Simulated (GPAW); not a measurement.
# Ti3GeC2 (P6_3/mmc) in GPAW: band structure with LDA

Aim: the band structure of Ti3GeC2 with LDA.

Everything below comes from runs of GPAW 26.7.0. Logs are shortened: lines on timing, memory, paths and dates and some standing lists are left out, and cuts for length are marked. The log counts tension as positive stress, the text compression.

## (1) The crystal as given

Symmetry: P6_3/mmc, No. 194, hexagonal system. Conventional cell: a = 3.092 Å, b = 3.092 Å, c = 17.814 Å, α = 90.00°, β = 90.00°, γ = 120.00°. Ge (site symmetry -6m2) is surrounded by 6 Ti at 2.74 Å and 6 Ge at 3.09 Å. Around Ti (site symmetry -3m) lie 6 C at 2.20 Å. Around Ti (site symmetry 3m) lie 3 C at 2.09 Å. C (site symmetry 3m) is surrounded by 6 Ti at 2.09 to 2.20 Å.

The cell is a database's computed one.

## (2) Band structure, LDA

run.py reads:

```python
from ase import Atoms
from ase.dft.bandgap import bandgap
from ase.io import write
from ase.units import GPa
from gpaw import GPAW, PW

atoms = Atoms(['Ge', 'Ge', 'Ti', 'Ti', 'Ti', 'Ti', 'Ti', 'Ti', 'C', 'C', 'C', 'C'],
              cell=[[3.0923223034, 0.0, 0.0],
                    [-1.5461611517, 2.6780296715, 0.0],
                    [0.0, 0.0, 17.81360626]],
              scaled_positions=[[0.0, 0.0, 0.25],
                                [0.0, 0.0, 0.75],
                                [0.0, 0.0, 0.5],
                                [0.0, 0.0, 0.0],
                                [0.6666666667, 0.3333333333, 0.63299544],
                                [0.3333333333, 0.6666666667, 0.36700456],
                                [0.3333333333, 0.6666666667, 0.13299544],
                                [0.6666666667, 0.3333333333, 0.86700456],
                                [0.6666666667, 0.3333333333, 0.072022],
                                [0.3333333333, 0.6666666667, 0.927978],
                                [0.3333333333, 0.6666666667, 0.572022],
                                [0.6666666667, 0.3333333333, 0.427978]],
              pbc=True)

calc = GPAW(mode=PW(800),
            xc='LDA',
            kpts={'size': (7, 7, 1), 'gamma': True},
            occupations={'name': 'fermi-dirac', 'width': 0.05},
            nbands=85,
            convergence={'density': 1e-05, 'energy': 1e-05},
            maxiter=150,
            txt='gpaw.txt')
atoms.calc = calc
energy = atoms.get_potential_energy()
forces = atoms.get_forces()
stress = atoms.get_stress()
calc.write('gs.gpw')
write('result.traj', atoms)
print(f'Energy: {energy:.6f} eV')
print('Forces (eV/A):')
print(forces.round(4))
print('Stress (GPa):', (stress / GPa).round(3))
print('Fermi level:', round(calc.get_fermi_level(), 4), 'eV')
print(f'Gap: {bandgap(calc)[0]:.4f} eV, direct: {bandgap(calc, direct=True)[0]:.4f} eV')

path = atoms.cell.bandpath('GMKGALHA,LM,KH', npoints=60, eps=1e-4)
bs_calc = calc.fixed_density(kpts=path, symmetry='off', nbands=120,
                             convergence={'bands': 'CBM+6.0', 'eigenstates': 1e-6}, txt='bands.txt')
bs = bs_calc.band_structure()
bs.write('bs.json')
print(f'Gap on the path: {bandgap(bs_calc)[0]:.4f} eV')
```

Potentials or basis: the program's PAW data sets (release 1.2.1) made for this functional, pw.

On the command line:

```sh
> OMP_NUM_THREADS=1 python run.py
```

gpaw.txt:

```text
__  _  _
 | _ |_)|_||  |
 |__||  | ||/\| - 26.7.0

Input parameters:
  mode=PW(ecut=800.0),
  convergence={'density': 1e-05, 'energy': 1e-05},
  kpts=MonkhorstPack(size=(7, 7, 1), gamma=True),
  maxiter=150,
  nbands=85,
  occupations=Occupations(name='fermi-dirac', width=0.05),
  xc=XC(name='LDA')

Diagonalizing LCAO Hamiltonian
Converting LCAO to pw mode

         C

            Ti

       Ge

            Ti
         C

       Ti
            C
         Ti

       Ge
         Ti

            C

       Ti

Atoms  # Å, Bohr magnetons
|    | symbol |         x |        y |         z |    initial magnetic moments |
|----|--------|-----------|----------|-----------|-----------------------------|
|  0 |     Ge |  0.000000 | 0.000000 |  4.453402 | ( 0.0000,  0.0000,  0.0000) |
|  1 |     Ge |  0.000000 | 0.000000 | 13.360205 | ( 0.0000,  0.0000,  0.0000) |
|  2 |     Ti |  0.000000 | 0.000000 |  8.906803 | ( 0.0000,  0.0000,  0.0000) |
|  3 |     Ti |  0.000000 | 0.000000 |  0.000000 | ( 0.0000,  0.0000,  0.0000) |
|  4 |     Ti |  1.546161 | 0.892677 | 11.275932 | ( 0.0000,  0.0000,  0.0000) |
|  5 |     Ti | -0.000000 | 1.785353 |  6.537675 | ( 0.0000,  0.0000,  0.0000) |
|  6 |     Ti | -0.000000 | 1.785353 |  2.369128 | ( 0.0000,  0.0000,  0.0000) |
|  7 |     Ti |  1.546161 | 0.892677 | 15.444478 | ( 0.0000,  0.0000,  0.0000) |
|  8 |      C |  1.546161 | 0.892677 |  1.282972 | ( 0.0000,  0.0000,  0.0000) |
|  9 |      C | -0.000000 | 1.785353 | 16.530635 | ( 0.0000,  0.0000,  0.0000) |
| 10 |      C | -0.000000 | 1.785353 | 10.189775 | ( 0.0000,  0.0000,  0.0000) |
| 11 |      C |  1.546161 | 0.892677 |  7.623832 | ( 0.0000,  0.0000,  0.0000) |

Unit cell  # Å
| periodic |         x |        y |         z |   lengths |     angles |
|----------|-----------|----------|-----------|-----------|------------|
|      yes |  3.092322 | 0.000000 |  0.000000 |  3.092322 |  90.000000 |
|      yes | -1.546161 | 2.678030 |  0.000000 |  3.092322 |  90.000000 |
|      yes |  0.000000 | 0.000000 | 17.813606 | 17.813606 | 120.000000 |

Number of symmetries: 12
Symmetry operations  # r_c * U_cc + t_c -> r_c
|    | kind |            matrix            |
|----|------|------------------------------|
|  0 |  σ   |  1, 1, 0,  0,-1, 0,  0, 0, 1 |
|  1 |  S6  |  1, 1, 0, -1, 0, 0,  0, 0,-1 |
|  2 |  E   |  1, 0, 0,  0, 1, 0,  0, 0, 1 |
|  3 |  C2  |  1, 0, 0, -1,-1, 0,  0, 0,-1 |
|  4 |  C2  |  0, 1, 0,  1, 0, 0,  0, 0,-1 |
|  5 |  C3  |  0, 1, 0, -1,-1, 0,  0, 0, 1 |
|  6 |  S6  |  0,-1, 0,  1, 1, 0,  0, 0,-1 |
|  7 |  σ   |  0,-1, 0, -1, 0, 0,  0, 0, 1 |
|  8 |  σ   | -1, 0, 0,  1, 1, 0,  0, 0, 1 |
|  9 |  i   | -1, 0, 0,  0,-1, 0,  0, 0,-1 |
| 10 |  C3  | -1,-1, 0,  1, 0, 0,  0, 0, 1 |
| 11 |  C2  | -1,-1, 0,  0, 1, 0,  0, 0,-1 |

BZ-sampling:
  Number of BZ points: 49
  Number of IBZ points: 8

  Monkhorst-Pack size: [7, 7, 1]
  Monkhorst-Pack shift: [0, 0, 0]

K-points  # in reciprocal-cell coordinates
|   |                                coordinates |     weight |
|---|--------------------------------------------|------------|
| 0 | (  0.00000000,   0.00000000,   0.00000000) | 0.02040816 |
| 1 | (  0.14285714,   0.00000000,   0.00000000) | 0.12244898 |
| 2 | (  0.28571429,  -0.14285714,   0.00000000) | 0.12244898 |
| 3 | (  0.28571429,   0.00000000,   0.00000000) | 0.12244898 |
| 4 | (  0.42857143,  -0.14285714,   0.00000000) | 0.24489796 |
| 5 | (  0.42857143,   0.00000000,   0.00000000) | 0.12244898 |
| 6 | (  0.42857143,   0.28571429,   0.00000000) | 0.12244898 |
| 7 | (  0.42857143,   0.42857143,   0.00000000) | 0.12244898 |

Plane wave coefficients: 7623
Cutoff: 800.0 eV

Spin-components: 1 (collinear spins)
Bands:           85
Projectors:      66
Spin-degeneracy: 2
Datatype:        complex128

Parallelization:
  kpt:    1
  domain: 1
  band:   1

Density:
  Valence electrons: 96.0
  Components: 1
  Grid points: [ 21  21 120]
  Charge: 0.0  # |e|

Potential:
  Grid points: [ 21  21 120]

species:
  Ge:
    name:    Germanium
    Z:       32.0
    valence: 4
    core:    28
    charge:  0.0  # [|e|]
    compensation charges:
      type: gauss
      rc: 0.32  # [Å]
      lmax: 2
    cutoffs:
      filter: 1.77  # [Å]
      core: 3.42  # [Å]
    projectors
    | kind |    occ | energy [eV] | rcut [Å] |
    |------|--------|-------------|----------|
    |   4s |  2.000 |     -11.940 |    1.005 |
    |   4p |  2.000 |      -4.047 |    1.005 |
    |    s |        |      15.272 |    1.005 |
    |    p |        |      23.164 |    1.005 |
    |    d |        |       0.000 |    1.005 |

    Using partial waves for Ge as LCAO basis

  Ti:
    name:    Titanium
    Z:       22.0
    valence: 12
    core:    10
    charge:  0.0  # [|e|]
    compensation charges:
      type: gauss
      rc: 0.38  # [Å]
      lmax: 2
    cutoffs:
      filter: 2.23  # [Å]
      core: 1.02  # [Å]
    projectors
    | kind |    occ | energy [eV] | rcut [Å] |
    |------|--------|-------------|----------|
    |   3s |  2.000 |     -62.257 |    1.270 |
    |   4s |  2.000 |      -4.593 |    1.270 |
    |   3p |  6.000 |     -38.791 |    1.058 |
    |   4p |  0.000 |      -1.536 |    1.058 |
    |   3d |  2.000 |      -4.463 |    1.058 |
    |    d |        |      22.748 |    1.058 |

    Using partial waves for Ti as LCAO basis

  C:
    name:    Carbon
    Z:       6.0
    valence: 4
    core:    2
    charge:  0.0  # [|e|]
    compensation charges:
      type: gauss
      rc: 0.20  # [Å]
      lmax: 2
    cutoffs:
      filter: 1.14  # [Å]
      core: 1.14  # [Å]
    projectors
    | kind |    occ | energy [eV] | rcut [Å] |
    |------|--------|-------------|----------|
    |   2s |  2.000 |     -13.639 |    0.635 |
    |   2p |  2.000 |      -5.414 |    0.635 |
    |    s |        |      13.573 |    0.635 |
    |    p |        |      21.797 |    0.635 |
    |    d |        |       0.000 |    0.635 |

    Using partial waves for C as LCAO basis

Reference energy: -257154.539936  # eV

eigensolver:
  PPCG
  Converge bands: occupied
  niter=2

density mixing:
  MSR1-Mixer
  Pratt-step length: 0.05
  Maximum mixing coefficient: 0.75
  Old densities: 10
  SVD Regularization: 0.005
  Good broyden scale: 1.0
  Trust region scale: 1.0
  Backstep threshold: 4.0
  History deletion threshold: 6.0
  Fourier metric: weight=20.0, sigma=0.015

occupation numbers:
  Fermi-Dirac:
    width: 0.0500  # eV

poisson solver:
  ecut: 6400.0  # eV

xc functional:
  name: None

convergence criteria:
- Maximum integral of absolute [dens]ity change: 1e-05 electrons / valence electron
- Maximum [total energy] change in last 3 cyles: 1e-05 eV / valence electron
- Maximum integral of absolute [eigenst]ate change: 4e-08 eV^2 / valence electron
maximum number of iterations: 150

SCF iterations
|iter     | |      energy | eigst |  dens |
|---------|-|-------------|-------|-------|
|iter:   1| | -119.377991 | +0.31 |       |
|iter:   2| | -114.347931 | -1.21 | -0.90 |
|iter:   3| | -109.528609 | -0.40 | -0.98 |
|iter:   4| | -107.330047 | -1.39 | -1.21 |
|iter:   5| | -107.095687 | -2.46 | -1.56 |
|iter:   6| | -107.129086 | -2.56 | -1.77 |
|iter:   7| | -107.119522 | -2.94 | -2.10 |
|iter:   8| | -107.114901 | -3.59 | -2.59 |
|iter:   9| | -107.114845 | -4.52 | -3.16 |
|iter:  10| | -107.115248c| -5.38 | -3.59 |
|iter:  11| | -107.114848c| -6.26 | -3.20 |
|iter:  12| | -107.114856c| -6.82 | -4.07 |
|iter:  13| | -107.114857c| -7.56c| -4.72 |
|iter:  14| | -107.114857c| -8.01c| -5.24c|

Converged in 14 steps
Energy contributions relative to reference atoms: (reference = -257154.539936)

Energy contributions:
  Kinetic:          95.371909
  Coulomb:         -97.753240
  Zero:              0.206401
  External:          0.000000
  Xc:             -104.920465
  Entropy:          -0.038924
  Spinorbit:         0.000000
  ----------------------------
  Free energy:    -107.134319
  Extrapolated:   -107.114857

dipole moment: (-20.067682, -34.758244, -57.123568)  # |e|*Ang

Fermi level: 9.526
Eigenvalues  # (at kpt = [0.000, 0.000, 0.000])
| band index |      eig [eV] | occ [0-2] |
|------------|---------------|-----------|
|          0 |       -46.648 |     2.000 |
|        ... |               |           |
|         36 |         6.675 |     2.000 |
|         37 |         6.851 |     2.000 |
|         38 |         7.133 |     2.000 |
|         39 |         7.824 |     2.000 |
|         40 |         7.824 |     2.000 |
|         41 |         7.870 |     2.000 |
[... 8 lines left out ...]
|         50 |        10.909 |     0.000 |
|         51 |        10.909 |     0.000 |
|        ... |               |           |
|         84 |        21.635 |     0.000 |

No gap
No difference between direct/indirect transitions

Forces  # eV/Ang
|        x |        y |        z |
|----------|----------|----------|
|  0.00000 | -0.00000 | -0.00027 |  # Ge   0
|  0.00000 |  0.00000 |  0.00027 |  # Ge   1
|  0.00000 |  0.00000 |  0.00000 |  # Ti   2
|  0.00000 |  0.00000 |  0.00000 |  # Ti   3
|  0.00000 |  0.00000 | -0.22775 |  # Ti   4
|  0.00000 | -0.00000 |  0.22775 |  # Ti   5
|  0.00000 |  0.00000 | -0.22669 |  # Ti   6
|  0.00000 | -0.00000 |  0.22669 |  # Ti   7
| -0.00000 | -0.00000 | -0.01196 |  # C    8
|  0.00000 |  0.00000 |  0.01196 |  # C    9
|  0.00000 |  0.00000 | -0.01231 |  # C   10
| -0.00000 |  0.00000 |  0.01231 |  # C   11

Stress tensor  # eV/Ang^3
|         x |         y |         z |
|-----------|-----------|-----------|
|  0.055094 | -0.000000 |  0.000000 |
| -0.000000 |  0.055094 | -0.000000 |
|  0.000000 | -0.000000 |  0.060328 |

# Writing to gs.gpw (mode='')
```

Wall time 14 min (1 thread of Arm Neoverse V2, shared host); peak memory 1.6 GiB.

Results:

```yaml
Free_energy: -107.1343 eV
Pressure: -9.1 GPa
Largest_force: 0.228 eV/Å
Band_gap_along_the_path: none (metal or under the smearing width)
```

Forces on the atoms (eV/Å):
```
Ge   0.000  0.000  0.000
Ge   0.000  0.000  0.000
Ti   0.000  0.000  0.000
Ti   0.000  0.000  0.000
Ti   0.000  0.000 -0.228
Ti   0.000  0.000  0.228
Ti   0.000  0.000 -0.227
Ti   0.000  0.000  0.227
C    0.000  0.000 -0.012
C    0.000  0.000  0.012
C    0.000  0.000 -0.012
C    0.000  0.000  0.012
```

Levels at the corners of the path, in eV from the Fermi level:
```tsv
point	band 44	band 45	band 46	band 47	band 48	band 49	band 50	band 51	band 52	band 53
Γ	-1.32	0.42	0.46	0.46	0.49	0.49	0.59	1.38	1.38	1.45
M	-1.96	-1.83	-1.76	-1.68	-1.59	1.36	1.44	1.54	1.91	1.93
K	-2.62	-2.20	-2.20	-2.05	-2.01	0.17	0.17	1.02	1.23	1.84
Γ	-1.32	0.42	0.46	0.46	0.49	0.49	0.59	1.38	1.38	1.45
A	-1.68	0.48	0.48	0.48	0.48	0.51	0.51	1.44	1.44	1.44
L	-2.01	-1.79	-1.79	-1.63	-1.63	1.47	1.47	1.56	1.56	2.11
H	-2.51	-2.22	-2.22	-2.03	-2.03	0.17	0.17	1.11	1.11	1.76
A	-1.68	0.48	0.48	0.48	0.48	0.51	0.51	1.44	1.44	1.44
L	-2.01	-1.79	-1.79	-1.63	-1.63	1.47	1.47	1.56	1.56	2.11
M	-1.96	-1.83	-1.76	-1.68	-1.59	1.36	1.44	1.54	1.91	1.93
K	-2.62	-2.20	-2.20	-2.05	-2.01	0.17	0.17	1.02	1.23	1.84
H	-2.51	-2.22	-2.22	-2.03	-2.03	0.17	0.17	1.11	1.11	1.76
```
